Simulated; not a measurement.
TiB: moving B off its site

TiB, F-43m, a = 4.202 Å (as given, not relaxed at this level: 121.1 GPa). The structure is a COD entry; whether it is the stable form wasn't checked. The program: r2SCAN, PAW, 500 eV, Γ-centred 20×20×20 mesh on 2 atoms, Gaussian smearing 0.15 eV; no spin polarisation.

```xyz
2
Lattice="0.0000 2.1010 2.1010 2.1010 0.0000 2.1010 2.1010 2.1010 0.0000" Properties=species:S:1:pos:R:3 pbc="T T T"
Ti    3.1515    3.1515    3.1515
B     0.0000    0.0000    0.0000
```

Atom 2 (B) moves by x along the unit vector (0.000, -0.707, -0.707), with its periodic images; all else is held. y is the free energy of the cell over the start, F the force along the path summed over the moved atoms. Symmetry makes y even in x.

| x (Å) | y (meV) | F (eV/Å) |
| --- | --- | --- |
| -0.1000 | ? | ? |
| -0.0500 | 27.2 | 1.08 |
| 0.0000 | 0.0 | 0.00 |
| 0.0250 | 6.8 | -0.54 |
| 0.0375 | 15.3 | -0.81 |
| 0.0625 | 42.4 | -1.35 |
| 0.0750 | 60.9 | -1.61 |
| 0.0875 | 82.7 | -1.87 |

Question: Fit y = c2 x² + c4 x⁴ to the energies of the other rows, give the force constant, and predict energy and force of the missing row.

Answer: Least squares on the rows shown. y = 10910 x² − 13890 x⁴. The force constant is 2 c2 = 21.8 eV/Å², for the cell as given, at 121.1 GPa (for all images moving together, not for a lone atom). With two atoms in a cubic cell this is the optical mode at Γ (in a metal it hangs on mesh and smearing): ω = 521.5 √(2 c2/μ) = 820 cm⁻¹ for μ = 8.82 u. The force −dy/dx at the missing row is 2.13 eV/Å (computed 2.13). At x = -0.1000 the fit asked for gives 107.7 meV. The run gave 107.7 meV, the same to the digits shown.

Run times: 8 of the runs behind this (r2SCAN single point; inputs of 2 atoms) took 20 s to 2.6 min of wall time each (median 2 min), on one thread of Arm Neoverse V1. Launch command: `dft run input.yaml --threads 1 --pin off --max-ram 2560MiB --backend cpu --events-out ev --progress --plain --runs-dir out`. The hosts were shared with other jobs. The program was a development build.
